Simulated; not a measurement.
A surface is cut from this relaxed crystal of MgCl$_{2}$:

```
Mg Cl
1.0
     1.81040    1.04523    6.30701
    -1.81040    1.04523    6.30701
     0.00000   -2.09046    6.30701
Mg Cl
1 2
Cartesian
  0.0000 0.0000 0.0000
  0.0000 0.0000 4.9371
  0.0000 0.0000 13.9840
```

Miller indices refer to the conventional cell of R-3m (No. 166), a = 3.621 Å, b = 3.621 Å, c = 18.921 Å, α = 90.00°, β = 90.00°, γ = 120.00°. The bulk's gap is 5.63 eV.

The (001) slab of 6 planes, 9.0 Å thick with 15 Å of vacuum as cut; outer planes Cl (top) and Cl (bottom).

These are results of an electronic-structure code, DFT PBEsol, scalar-relativistic, plane waves, PAW, not measurements. Plane waves to 420 eV, a k mesh through Γ of 9×9×1 on the computed 6-atom cell and Gaussian smearing (0.05 eV); no spin polarisation. A dipole correction removes the field between periodic images along c.

The surface energy is small: either the cut is weakly bound (this functional has no dispersion correction), or the bulk reference is not the lowest structure.

With the atoms at the bulk's places:

```
Surface energy (mean of both faces) : 0.00 J/m²
Gap of the slab on the mesh         : 5.86 eV
```

(1) What changes when all atoms relax within this surface cell and its symmetry?

An odd mesh misses points on the zone edge, so a gap read on it can be too wide.

Results:

(1) The energy changes by under 0.001 J/m² a face. No atom moved: the forces on the slab as cut lay under the relaxation's threshold already, so smaller changes of the spacings aren't resolved.

For the relaxed slab, the surface energy (mean of both faces) is 0.00 J/m² and the gap of the slab on the mesh is 5.86 eV.

```csv
plane (bottom to top),atoms,"spacing to next, bulk (Å)",relaxed (Å),change (%)
1,Cl,1.370,1.370,0.0
2,Mg,1.370,1.370,0.0
3,Cl,3.567,3.567,0.0
4,Cl,1.370,1.370,0.0
5,Mg,1.370,1.370,0.0
6,Cl,,,
```

Wall time of the runs, where recorded: PBEsol single point (2 runs, 3 to 6 atoms), 8 to 9.8 s each; PBEsol relaxation (6 atoms), 14 s; PBEsol cell relaxation (3 atoms), 36 s. They ran on one thread (processor not recorded). Each time covers all that its run computed. The program was a development build.
